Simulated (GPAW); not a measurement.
Ir:

```
Ir
1.0
     2.75138    0.00000    0.00000
    -1.37569    2.38276    0.00000
     0.00000    0.00000    4.46229
Ir
2
Direct
  0.33333 0.66667 0.25000
  0.66667 0.33333 0.75000
```

This isn't the form of Ir at room conditions, which is fcc.

| Item | Value |
| --- | --- |
| Program | GPAW 26.7.0 |
| Task | relaxation of cell and atoms |
| Functional | PBEsol |
| Dispersion | D3 |
| Potentials or basis | PAW data sets generated in the run's folder for this functional |
| Cutoff | 600 eV |
| Basis | pw |
| k mesh | 8 × 8 × 5 |
| Occupations | fermi-dirac, width 0.05 eV |
| Spin | no spin polarisation |

At the start: pressure -19.9 GPa; volume 14.63 Å³/atom.

Task: Where does the relaxation end?

Result: Over 6 steps the energy falls by 53.8 meV/atom and the volume is 13.81 Å³/atom (-5.6 %); space group P6_3/mmc (No. 194, to 0.05 Å).

The path:
```tsv
step	energy change (eV)	largest force (eV/Å)	pressure (GPa)	volume (Å³)
1	0.0000	0.0000	-19.94	29.25
2	-0.0959	0.0000	-7.09	28.14
3	-0.1073	0.0000	0.71	27.57
4	-0.1075	0.0000	0.00	27.62
5	-0.1075	0.0000	-0.04	27.62
6	-0.1076	0.0000	-0.02	27.62
```

Final structure:
```
CELL_PARAMETERS angstrom
2.70238 0.00000 0.00000
-1.35119 2.34033 0.00000
0.00000 0.00000 4.36726
ATOMIC_POSITIONS crystal
Ir 0.33333 0.66667 0.25000
Ir 0.66667 0.33333 0.75000
```

Caveat: the real-space grid changes only in steps as the cell moves; pairwise dispersion overbinds metals, which lowers pressure and volume.

The PBEsol+D3 cell relaxation behind this (2 atoms in its input) needed 70 s of wall time on one thread of Arm Neoverse V2. The host was shared, so the time is rough.
